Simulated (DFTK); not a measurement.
# HgS (Fm-3m) in DFTK: equation of state

Aim: energy against volume of HgS in PBEsol, for its equilibrium volume and stiffness.

All numbers are computed with DFTK 0.8.2; they aren't measurements. Logs are shortened: lines on timing, memory, paths and dates and some standing lists are left out, and cuts for length are marked.

## (1) The structure

Symmetry: Fm-3m, No. 225, cubic system. Conventional cell: a = 5.582 Å, b = 5.582 Å, c = 5.582 Å, α = 90.00°, β = 90.00°, γ = 90.00°. Around Hg (site symmetry m-3m) lie 6 S at 2.79 Å. S (site symmetry m-3m) has 6 Hg at 2.79 Å as nearest neighbours.

Measurements of this composition are mostly on another form, of space group No. 152.

## (2) Equation of state, PBEsol

run.jl

```julia
using DFTK
using PseudoPotentialData
using Unitful, UnitfulAtomic
using LinearAlgebra, Printf
include("save.jl")
disable_threading()

# lattice vectors are the columns
lattice = austrip(1u"Å") * [           0.0       2.790765       2.790765;
                 2.790765            0.0       2.790765;
                 2.790765       2.790765            0.0]
symbols   = [:Hg, :S]
positions = [[0.0, 0.0, 0.0],
             [0.5, 0.5, 0.5]]
pseudopotentials = PseudoFamily("dojo.nc.sr.pbesol.v0_4_1.standard.upf")
elements = Dict(s => ElementPsp(s, pseudopotentials) for s in unique(symbols))
atoms    = [elements[s] for s in symbols]

build_model(lattice, positions; symmetries=true) =
    model_DFT(lattice, atoms, positions;
              functionals=PBEsol(),
              temperature=austrip(0.05u"eV"),
              smearing=Smearing.FermiDirac(),
              symmetries)
Ecut  = 39.0  # hartree
kgrid = [8, 8, 8]
tol   = 1e-6
to_GPa = ustrip(uconvert(u"GPa", 1u"hartree/bohr^3"))

results["points"] = []
for scale in [0.94, 0.96, 0.98, 1.0, 1.02, 1.04, 1.06]
    println("\n=== scale = ", scale)
    model = build_model(cbrt(scale) * lattice, positions)
    basis = PlaneWaveBasis(model; Ecut, kgrid)
    t0 = time()
    scfres = self_consistent_field(basis;
                                   tol,
                                   nbandsalg=AdaptiveBands(model; n_bands_converge=18))
    seconds = time() - t0
    @printf "SCF: %d iterations, %.1f s\n" scfres.n_iter seconds
    forces = compute_forces_cart(scfres)
    stress = compute_stresses_cart(scfres)
    @printf "V = %.5f Å^3  F = %.8f Ha  max force = %.5f eV/Å  p = %.4f GPa\n" ustrip(auconvert(u"Å^3", model.unit_cell_volume)) scfres.energies.total ustrip(auconvert(u"eV/Å", maximum(norm, forces))) (-tr(stress) / 3 * to_GPa)
    push!(results["points"], save_scf!(scfres; forces, stress, d=Dict{String,Any}("seconds" => seconds, "n_matvec" => get(scfres, :n_matvec, 0))))
end

# third-order Birch-Murnaghan fit in x = V^(-2/3)
V = [0.94, 0.96, 0.98, 1.0, 1.02, 1.04, 1.06] * abs(det(lattice))
E = [p["total"] for p in results["points"]]
x = V .^ (-2 / 3)
c = [x .^ 0 x x .^ 2 x .^ 3] \ E
Δ = c[3]^2 - 3c[2] * c[4]
if Δ > 0
    x0 = (-c[3] + sqrt(Δ)) / 3c[4]
    B0 = 4 / 9 * x0^(7 / 2) * (2c[3] + 6c[4] * x0)
    @printf "V0 = %.4f Å^3  B0 = %.2f GPa\n" ustrip(auconvert(u"Å^3", x0^(-3 / 2))) B0 * to_GPa
end
```

Potentials or basis: dojo.nc.sr.pbesol.v0_4_1.standard.upf (PBEsol).

On the command line:

```console
$ julia --threads=1 run.jl  # save.jl only writes the numbers to a file and isn't shown; printed stress counts tension as positive; times include loading and compiling
```

Standard output:

```text
=== scale = 0.94
n     Energy            log10(ΔE)   log10(Δρ)   Diag   Δtime
---   ---------------   ---------   ---------   ----   ------
  1   -177.5431547672                   -0.99    5.7    11.1s
  2   -177.5674447223       -1.61       -1.34    1.4    4.94s
  3   -177.5743190161       -2.16       -1.86    3.1    6.43s
  4   -177.5743573255       -4.42       -2.16    1.1    3.65s
  5   -177.5743800772       -4.64       -3.08    1.7    4.93s
  6   -177.5743808627       -6.10       -3.39    3.3    5.93s
  7   -177.5743810340       -6.77       -4.09    2.0    5.22s
  8   -177.5743810354       -8.85       -4.30    2.3    5.93s
  9   -177.5743810399       -8.35       -5.24    2.0    5.85s
 10   -177.5743810400      -10.05       -5.47    2.6    7.04s
[... 60 further cycles ...]
  2   -177.5602127217       -1.58       -1.31    1.2    4.33s
  3   -177.5684587366       -2.08       -1.85    3.2    6.72s
  4   -177.5686693189       -3.68       -2.35    2.0    5.44s
  5   -177.5686781093       -5.06       -2.90    2.1    5.06s
  6   -177.5686784582       -6.46       -3.21    2.4    5.50s
  7   -177.5686790410       -6.23       -4.18    1.9    5.21s
  8   -177.5686790468       -8.24       -4.24    3.1    7.71s
  9   -177.5686790507       -8.40       -4.96    1.9    5.06s
 10   -177.5686790510       -9.47       -5.67    2.0    5.41s
 11   -177.5686790510      -11.37       -6.27    2.6    6.01s
SCF: 11 iterations, 66.6 s
V = 46.07928 Å^3  F = -177.56867905 Ha  max force = 0.00000 eV/Å  p = -7.7529 GPa
V0 = 40.4291 Å^3  B0 = 83.06 GPa
```

Run time: 15 min. Hardware: 1 thread of Intel Xeon Platinum 8488C (Sapphire Rapids), shared host; peak memory 1.9 GiB.

Results:

```yaml
Equilibrium_volume: "20.21 Å³/atom (rough: see the caveat)"
Bulk_modulus: 83 GPa (rough)
```

Energy against volume, from the lowest point:
```csv
volume (Å³/atom),energy (meV/atom)
20.431,0.00
20.866,4.51
21.301,12.99
21.736,24.96
22.170,39.96
22.605,57.61
23.040,77.58
```

Caveat: the minimum lies near or beyond the end of the volumes run.

## (3) Single point, PBEsol, 20.43 Å³/atom (volume scaled by 0.94)

run.jl is that of step 2.

Potentials or basis: dojo.nc.sr.pbesol.v0_4_1.standard.upf (PBEsol).

On the command line:

```console
$ julia --threads=1 run.jl  # one pass of the loop, scale = 0.94; save.jl only writes the numbers to a file and isn't shown; printed stress counts tension as positive; times include loading and compiling
```

Run time: 72 s. Hardware: 1 thread of Intel Xeon Platinum 8488C (Sapphire Rapids), shared host.

Results (log left out):

| Item | Value |
| --- | --- |
| Free energy | -4832.0451 eV |
| Pressure | -0.9 GPa |
| Band gap on the k mesh | none (metal or under the smearing width) |

Caveat: the minimum lies near or beyond the end of the volumes run.

## (4) Single point, PBEsol, 20.87 Å³/atom (volume scaled by 0.96)

run.jl is that of step 3.

Potentials or basis: dojo.nc.sr.pbesol.v0_4_1.standard.upf (PBEsol).

On the command line:

```console
$ julia --threads=1 run.jl  # one pass of the loop, scale = 0.96; save.jl only writes the numbers to a file and isn't shown; printed stress counts tension as positive; times include loading and compiling
```

It took 74 s on 1 thread of Intel Xeon Platinum 8488C (Sapphire Rapids), shared host.

Results:

| Item | Value |
| --- | --- |
| Free energy | -4832.0360 eV |
| Pressure | -2.4 GPa |
| Band gap on the k mesh | none (metal or under the smearing width) |

Caveat: the minimum lies near or beyond the end of the volumes run.

## (5) Single point, PBEsol, 21.30 Å³/atom (volume scaled by 0.98)

run.jl is that of step 4.

On the command line:

```console
$ julia --threads=1 run.jl  # one pass of the loop, scale = 0.98; save.jl only writes the numbers to a file and isn't shown; printed stress counts tension as positive; times include loading and compiling
```

It took 71 s on 1 thread of Intel Xeon Platinum 8488C (Sapphire Rapids), shared host.

Results (log left out):

| Property | Result |
| --- | --- |
| Free energy | -4832.0191 eV |
| Pressure | -3.8 GPa |
| Band gap on the k mesh | none (metal or under the smearing width) |

Caveat: the minimum lies near or beyond the end of the volumes run.

## (6) Single point, PBEsol, 21.74 Å³/atom

run.jl is that of step 5.

Potentials or basis: dojo.nc.sr.pbesol.v0_4_1.standard.upf (PBEsol).

On the command line:

```console
$ julia --threads=1 run.jl  # one pass of the loop, scale = 1.0; save.jl only writes the numbers to a file and isn't shown; printed stress counts tension as positive; times include loading and compiling
```

Wall time 69 s (1 thread of Intel Xeon Platinum 8488C (Sapphire Rapids), shared host).

Results (log left out):

| Property | Result |
| --- | --- |
| Free energy | -4831.9952 eV |
| Pressure | -5.0 GPa |
| Band gap on the k mesh | none (metal or under the smearing width) |

Caveat: the minimum lies near or beyond the end of the volumes run.

## (7) Single point, PBEsol, 22.17 Å³/atom (volume scaled by 1.02)

run.jl is that of step 6.

On the command line:

```console
$ julia --threads=1 run.jl  # one pass of the loop, scale = 1.02; save.jl only writes the numbers to a file and isn't shown; printed stress counts tension as positive; times include loading and compiling
```

Wall time 65 s (1 thread of Intel Xeon Platinum 8488C (Sapphire Rapids), shared host).

Results (log left out):

```
Free energy            : -4831.9652 eV
Pressure               : -6.0 GPa
Band gap on the k mesh : none (metal or under the smearing width)
```

Caveat: the minimum lies near or beyond the end of the volumes run.

## (8) Single point, PBEsol, 22.60 Å³/atom (volume scaled by 1.04)

run.jl is that of step 7.

On the command line:

```console
$ julia --threads=1 run.jl  # one pass of the loop, scale = 1.04; save.jl only writes the numbers to a file and isn't shown; printed stress counts tension as positive; times include loading and compiling
```

Wall time 66 s (1 thread of Intel Xeon Platinum 8488C (Sapphire Rapids), shared host).

The run converged. Its results:

* Free energy: -4831.9298 eV
* Pressure: -7.0 GPa
* Band gap on the k mesh: none (metal or under the smearing width)

Caveat: the minimum lies near or beyond the end of the volumes run.

## (9) Single point, PBEsol, 23.04 Å³/atom (volume scaled by 1.06)

run.jl is that of step 8.

Potentials or basis: dojo.nc.sr.pbesol.v0_4_1.standard.upf (PBEsol).

On the command line:

```console
$ julia --threads=1 run.jl  # one pass of the loop, scale = 1.06; save.jl only writes the numbers to a file and isn't shown; printed stress counts tension as positive; times include loading and compiling
```

Run time: 67 s. Hardware: 1 thread of Intel Xeon Platinum 8488C (Sapphire Rapids), shared host.

The run converged. Its results:

```
Free energy            : -4831.8899 eV
Pressure               : -7.8 GPa
Band gap on the k mesh : none (metal or under the smearing width)
```

Caveat: the minimum lies near or beyond the end of the volumes run.
